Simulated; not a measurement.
**How much do the gradients of SrLiGaF₆ depend on the method?**

Cell: a Materials Project structure (computed, not necessarily an observed phase), atoms as given.

```
Li Sr Ga F
1.0
     5.23190    0.00000    0.00000
    -2.61595    4.53096    0.00000
     0.00000    0.00000   10.46802
Li Sr Ga F
2 2 2 12
Direct
  0.33333 0.66667 0.75000
  0.66667 0.33333 0.25000
  0.00000 0.00000 0.50000
  0.00000 0.00000 0.00000
  0.66667 0.33333 0.75000
  0.33333 0.66667 0.25000
  0.64111 0.01895 0.64531
  0.35889 0.98105 0.35468
  0.98105 0.62216 0.64531
  0.64111 0.62216 0.85469
  0.01895 0.37784 0.35468
  0.35889 0.37784 0.14531
  0.37784 0.35889 0.64531
  0.98105 0.35889 0.85469
  0.62216 0.64111 0.35468
  0.01895 0.64111 0.14531
  0.37784 0.01895 0.85469
  0.62216 0.98105 0.14531
```

Atoms are numbered from 1 in the order listed; like atoms form one site, named after its first atom.

First run. Level of theory: DFT, PBE, plane waves and PAW, scalar-relativistic, 420 eV cutoff, Γ-centred 5×5×3 k-points, Fermi–Dirac smearing 0.02 eV.

```csv
site,atom,V_zz (10²¹ V/m²),η
Sr,3,-3.09,0.00
Ga,5,0.25,0.00
F,7,8.64,0.28
```

Second run. The same atoms and settings, except that spin–orbit coupling is included (fully relativistic PAW files).

**Question.** What does the second run give?

**Answer.** 

| site | atom | V_zz | η | change of V_zz |
| --- | --- | --- | --- | --- |
| Sr | 3 | -3.09 | 0.00 | 0.00 |
| Ga | 5 | 0.25 | 0.00 | 0.00 |
| F | 7 | 8.64 | 0.28 | 0.00 |

No V_zz moves by more than 0.01. Sites with |V_zz| of 0.02 or less aren't listed.

Timing: of two timed runs behind this (inputs of 18 atoms), the shorter took 26 s of wall time and the longer 3.1 min, on one thread of Intel Xeon Platinum 8259CL (Skylake/Cascade Lake). Launch command: `dft run input.yaml --threads 1 --pin off --max-ram 2560MiB --backend cpu --events-out ev --progress --plain --runs-dir out`. The hosts were shared with other jobs. The program was a development build.
